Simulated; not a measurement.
What is wrong with this input? (FeCo3)

The input below was meant for crystalline FeCo3, with PBEsol, plane waves and PAW.

```yaml
crystal:
  lattice:
    - [2.46601, 0.0, 0.0]
    - [0.0, 2.46601, 0.0]
    - [0.0, 0.0, 7.063459]
  atoms:
    - { symbol: Fe, position: [0.0, 0.0, 0.0], spin: 2.67 }
    - { symbol: Co, position: [0.5, 0.5, 0.745404], spin: 1.82 }
    - { symbol: Co, position: [0.0, 0.0, 0.5], spin: 1.9 }
    - { symbol: Co, position: [0.5, 0.5, 0.254596], spin: 1.82 }
basis:
  ecutwfc: 420
kpoints:
  mp_grid: { grid: [16, 16, 6] }
hamiltonian:
  xc: pbesol
scf:
  occupations: { method: fermi_dirac, width: 0.8 }
output:
  forces: true
  stress: true
  eigenvalues: true
  populations: true
magnetization:
  spin_polarized: true
```

Command:

```bash
dft run input.yaml --threads 1 --pin off --max-ram 2560MiB --backend cpu --events-out ev --progress --plain --runs-dir out
```

Output, shortened (HF is the Harris–Foulkes energy, dr2 the density residual in eV):

```text
PAW frozen core: Fe, regenerated for the run's functional, and the local potential with it (the file was generated under x = pbe(κ = 0.804, μ = 0.2195), c = pbe(β = 0.0667))
PAW frozen core: Co, regenerated for the run's functional, and the local potential with it (the file was generated under x = pbe(κ = 0.804, μ = 0.2195), c = pbe(β = 0.0667))
Initial density: superposition of atomic densities
Starting moments: Σ|m| = 8.21 μB on 4 of 4 sites
SCF iter   1: HF=-19735.505243 eV  Δρ=2.76e-1 (↑2.76e-1 ↓1.22e-1) dr2=7.31e0  dr2_m=1.51e1  M=2.076 μB ∫|m|=2.094 μB
spin=Collinear: Kerker preconditioning applied to the charge; magnetization (m = ρ↑ − ρ↓) channel mixes plain (no charge-response kernel on spin).
SCF iter   2: HF=-19732.255858 eV  Δρ=1.55e-1 (↑1.55e-1 ↓1.27e-1) dr2=4.29e-1  dr2_m=7.80e0  M=1.973 μB ∫|m|=1.989 μB
SCF iter   3: HF=-19734.295794 eV  Δρ=8.58e-2 (↑8.58e-2 ↓4.97e-2) dr2=3.65e-1  dr2_m=1.75e0  M=0.988 μB ∫|m|=1.010 μB
SCF iter   4: HF=-19734.312863 eV  Δρ=2.72e-2 (↑1.64e-2 ↓2.72e-2) dr2=4.06e-1  dr2_m=7.39e-2  M=0.257 μB ∫|m|=0.291 μB
   ...
SCF iter  14: HF=-19734.224255 eV  Δρ=1.20e-5 (↑1.20e-5 ↓9.62e-6) dr2=1.70e-7  dr2_m=1.49e-9  M=0.000 μB ∫|m|=0.000 μB
SCF iter  15: HF=-19734.224255 eV  Δρ=2.55e-6 (↑2.00e-6 ↓2.55e-6) dr2=7.14e-9  dr2_m=3.27e-10  M=-0.000 μB ∫|m|=0.000 μB
SCF iter  16: F=-19734.224255 eV  HF=-19734.224255 eV  Δρ=7.59e-6 (↑7.59e-6 ↓7.47e-6) dr2=8.32e-8  dr2_m=3.46e-12  M=0.000 μB ∫|m|=0.000 μB
SCF 1 converged in 16 iterations: F = -19734.224255 eV  dr2 = 8.32e-8
the search or the solves at the SCF's close seem to have found levels that the self-consistency loop had missed (the run counts 2). By its estimate they hold under 1e-12 electrons; where the run keeps them, the occupations were computed again with them
WARN: the starting moments were not kept: the SCF closed with an absolute magnetisation of 7.6e-6 μB, where they sum to 8.21 μB in size (4 sites). That is at most 0.1 of that sum. Measured as dr2_m measures the in/out step, that magnetisation stands 3.4e-11 eV from none, at or under the dr2_threshold of 1.0e-7 eV: it is no larger than a step whose dr2_m would equal this threshold. The system may hold no moment …
SCF converged after 16 iterations
Magnetization: 0.0000 μB (33.5000 up, 33.5000 down)
Absolute magnetization: 0.0000 μB (∫|ρ↑−ρ↓|, with the PAW one-centre terms)
Per-site moments (μB) at R_I (Å): [(3.6597e-6, 1.0172), (1.3684e-6, 1.0142), (-9.3256e-7, 1.0142), (1.3684e-6, 1.0142)]
Free energy (F): -19734.224255 eV
E sigma→0 (E₀):  -19728.190564 eV
Entropy (-TS):   -12.067383 eV (-3016.846 meV/atom)
Fermi energy:    19.245639 eV
--- Forces (eV/Å), atoms counted from 1 ---
  atom   1  Fe    -0.00000000    -0.00000000     0.00000000
  atom   2  Co     0.00000000     0.00000000     0.32294786
  atom   3  Co    -0.00000000     0.00000000     0.00000000
  atom   4  Co     0.00000000     0.00000000    -0.32294786
--- Stress (GPa, compression-positive) ---
        6.289671       0.000000       0.000000
        0.000000       6.289671       0.000000
        0.000000       0.000000       5.120940
  P = ⅓ Tr σ = 5.9001 GPa (59.001 kbar)
```

Problem. Which fault does the input hold?
A. A relaxation cut at too few steps
B. A smearing that washes the moments out
C. A cutoff meant in rydberg typed as eV
D. Lattice vectors converted from bohr twice
E. One k-point for a metal

Solution. B. A wide smearing acts like a high electronic temperature and shrinks the moments. The cure is a narrower smearing.

The change to the input (which also takes the starting moments of the reference run):

```diff
 crystal:
   atoms:
-    - { symbol: Fe, position: [0.0, 0.0, 0.0], spin: 2.67 }
-    - { symbol: Co, position: [0.5, 0.5, 0.745404], spin: 1.82 }
-    - { symbol: Co, position: [0.0, 0.0, 0.5], spin: 1.9 }
-    - { symbol: Co, position: [0.5, 0.5, 0.254596], spin: 1.82 }
+    - { symbol: Fe, position: [0.0, 0.0, 0.0], spin: 2.76 }
+    - { symbol: Co, position: [0.5, 0.5, 0.745404], spin: 1.86 }
+    - { symbol: Co, position: [0.0, 0.0, 0.5], spin: 1.91 }
+    - { symbol: Co, position: [0.5, 0.5, 0.254596], spin: 1.86 }
 scf:
-  occupations: { method: fermi_dirac, width: 0.8 }
+  occupations: { method: gaussian, width: 0.1 }
```

With the mended input the run converges and gives a largest force of 0.162 eV/Å, no gap. The faulty run's energy lay 127 meV per atom lower. That is no sign of a better state: at so wide a smearing even the energy extrapolated to zero width is off. The faulty run also carried warnings: seeded moment not kept.

Time of the mended run: 39 s on 1 thread of Intel(R) Xeon(R) 6975P-C (Granite Rapids), on a shared host, peak memory 0.88 GiB.